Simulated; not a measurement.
**How far is PAW off for Os?**

```xyz
2
Lattice="2.7277 0.0000 0.0000 -1.3639 2.3623 0.0000 0.0000 0.0000 4.2973" Properties=species:S:1:pos:R:3 pbc="T T T"
Os    0.0000    1.5748    1.0743
Os    1.3639    0.7874    3.2230
```

Atom numbers follow the list: Os1, Os2.

The cell is the one relaxed in the Materials Project (mp-49), not relaxed further here; entries there can be hypothetical. The listed cell was then made from it by scaling, straining or moving an atom.

Spin–orbit coupling is left out, though it moves levels of the heavy atoms by tenths of an eV or more.

All numbers are computed: DFT, r2SCAN, PAW with the program's default frozen-core files, scalar-relativistic; DFT, r2SCAN, all-electron LAPW, scalar-relativistic.

For PAW: a Γ-centred 15×15×9 k mesh, Fermi–Dirac smearing of 0.05 eV, cutoff 500 eV, no spin polarisation; the PAW files were made with PBE, and the program remakes their frozen cores for this functional. LAPW targets a basis error of 0.25 meV/atom. The runs share mesh, smearing and spin set-up. Plane-wave (PAW) pressures include the program's estimate of the Pulay term.

Stress and pressure are positive in compression.

The change that made this cell: volume scaled by 0.98.

```
       quantity   PAW  LAPW
 pressure (GPa)  5.33  5.36
stress xx (GPa)  4.58  4.60
stress zz (GPa)  6.85  6.86
```

PAW's pressure differs from the LAPW value by -0.02 GPa.

Timing: of two timed runs behind this (inputs of 2 atoms), the shorter took 9.2 s of wall time and the longer 1.7 min, on one thread (processor not recorded). The program was a development build.
